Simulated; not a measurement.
SnAs:

```
CELL_PARAMETERS angstrom
0.00000 2.84050 2.84050
2.84050 0.00000 2.84050
2.84050 2.84050 0.00000
ATOMIC_POSITIONS crystal
Sn 0.00000 0.00000 0.00000
As 0.50000 0.50000 0.50000
```

| Property | Result |
| --- | --- |
| Program | unnamed code |
| Task | relaxation of cell and atoms |
| Functional | PBE |
| Potentials or basis | built-in PAW |
| Cutoff | 420 eV (not typed: the program's choice for these potentials) |
| k mesh | 8 × 8 × 8 |
| Occupations | fermi-dirac, width 0.05 eV |
| Spin | no spin polarisation |

At the start: volume 22.92 Å³/atom.

Where does the relaxation end?

It ends after 5 steps and the volume is 24.48 Å³/atom (+6.8 %); space group Fm-3m (No. 225, to 0.05 Å).

Step by step:
```tsv
step	energy change (eV)	largest force (eV/Å)	volume (Å³)
1	0.0000	0.0000	45.84
2	-0.0119	0.0000	51.95
3	-0.0440	0.0000	49.31
4	-0.0445	0.0000	48.95
5	-0.0452	0.0000	48.95
```

Final structure:
```cif
data_structure
_symmetry_space_group_name_H-M 'P 1'
_symmetry_Int_Tables_number 1
_cell_length_a 4.1061
_cell_length_b 4.1061
_cell_length_c 4.1061
_cell_angle_alpha 60.000
_cell_angle_beta 60.000
_cell_angle_gamma 60.000
_cell_volume 48.95
loop_
_atom_site_label
_atom_site_type_symbol
_atom_site_fract_x
_atom_site_fract_y
_atom_site_fract_z
_atom_site_occupancy
Sn1 Sn 0.00000 0.00000 0.00000 1
As1 As 0.50000 0.50000 0.50000 1
```

Caveat: the plane-wave basis is chosen anew once the cell has moved, so the energies of steps on either side of that aren't comparable.

Cost: the PBE cell relaxation behind this (2 atoms in its input) took 3.9 s of wall time on 2 threads of Arm Neoverse V1, with a peak memory of 0.34 GiB. The command was `dft run input.yaml --threads 2 --pin off --max-ram 5632MiB --backend cpu --events-out ev --progress --plain --runs-dir out`. The host was shared with other jobs. The program was a development build.
